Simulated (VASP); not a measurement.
The system is TaSeS.

```
CELL_PARAMETERS angstrom
3.43333 0.00000 0.00000
-1.71666 2.97335 0.00000
0.00000 0.00000 6.39995
ATOMIC_POSITIONS crystal
Ta 0.00000 0.00000 0.01060
Se 0.66667 0.33333 0.74391
S 0.33333 0.66667 0.24549
```

The cell comes from a database or a generator and needn't be the stable form of this composition.

| Property | Result |
| --- | --- |
| Program | VASP 6.6.1 |
| Task | single point |
| Functional | PBEsol |
| Potentials or basis | VASP PAW PBE potentials, release 64 (Ta_pv, Se, S) |
| Cutoff | 520 eV |
| k mesh | 9 × 9 × 4 |
| Occupations | fermi-dirac, width 0.05 eV |
| Spin | no spin polarisation |

On this cell: pressure -4.2 GPa; largest force 0.389 eV/Å; band gap on the k mesh none (metal or under the smearing width).

The same run follows on a disturbed copy (atoms moved at random, drawn with an rms of 0.05 Å):

```
Ta Se S
1.0
     3.43333    0.00000    0.00000
    -1.71666    2.97335    0.00000
     0.00000    0.00000    6.39995
Ta Se S
1 1 1
Direct
  0.02318 0.01582 0.01090
  0.66014 0.33410 0.74662
  0.33711 0.67548 0.24853
```

Question: What does the disturbed cell give?

Answer: The energy (extrapolated to zero smearing) moves by +7.2 meV/atom; pressure -4.1 GPa; largest force 0.623 eV/Å; band gap on the k mesh none (metal or under the smearing width).

Forces on the atoms (eV/Å):
```
Ta  -0.439 -0.215  0.387
Se   0.293  0.190  0.170
S    0.146  0.025 -0.557
```

Stress tensor (GPa, compression positive):
```
-4.03  0.27 -0.66
 0.27 -4.56 -0.68
-0.66 -0.68 -3.69
```

Caveats: the PAW data sets were made with another functional, which shifts forces and pressure a little; this functional lacks dispersion, which binds the layers, so the pressure and a relaxed spacing across them are unreliable (some runs).

Of two timed runs behind this (PBEsol single point; inputs of 3 atoms), the shorter took 62 s of wall time and the longer 3.2 min, on one MPI rank of Intel Xeon Platinum 8175M (Skylake/Cascade Lake). Launch command: `mpirun -np 1 vasp_std > vasp.out`. The hosts were shared with other jobs, which can slow a run.
